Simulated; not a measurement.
BAs: frozen normal mode

The calculation used DFT PBE, scalar-relativistic, plane waves, PAW. Cutoff 420 eV, Γ-centred 12×12×10 k-points, Gaussian smearing of 0.05 eV. No spin polarisation. Energies are free energies at this smearing, counted from the undisturbed cell; pressure is positive in compression.

The starting cell (relaxed at this level):

```
CELL_PARAMETERS angstrom
0.00000 -2.40441 -2.40441
-2.40441 0.00000 -2.40441
2.40441 2.40441 -4.80882
ATOMIC_POSITIONS crystal
B 0.00000 0.00000 0.00000
B 0.50000 0.50000 0.50000
As 0.37500 0.37500 0.87500
As 0.87500 0.87500 0.37500
```

A zone-centre mode of this cell is frozen in: each atom moves by x times its row below, so x is the largest displacement.
```
atom ux uy uz
  B1   0.817  -0.408   0.408
  B2  -0.817   0.408  -0.408
 As3  -0.103   0.052  -0.052
 As4   0.103  -0.052   0.052
```

```csv
x (Å),ΔE (meV/cell)
-0.3000,1716.2
-0.1500,422.8
0.0000,0.0
0.0375,26.3
0.0750,105.3
0.1125,237.3
0.1875,662.8
0.2250,958.1
0.2625,1309.6
```

Question: Predict the force along the mode (eV/Å) at each point.

Answer:
```csv
x (Å),force along the mode (eV/Å)
-0.3000,11.59
-0.1500,5.67
0.0000,0.00
0.0375,-1.40
0.0750,-2.81
0.1125,-4.23
0.1875,-7.13
0.2250,-8.63
0.2625,-10.10
```

Cost: 9 runs of about 5.3 core-minutes in all, on Intel Xeon 6975P-C (Granite Rapids) (shared hosts).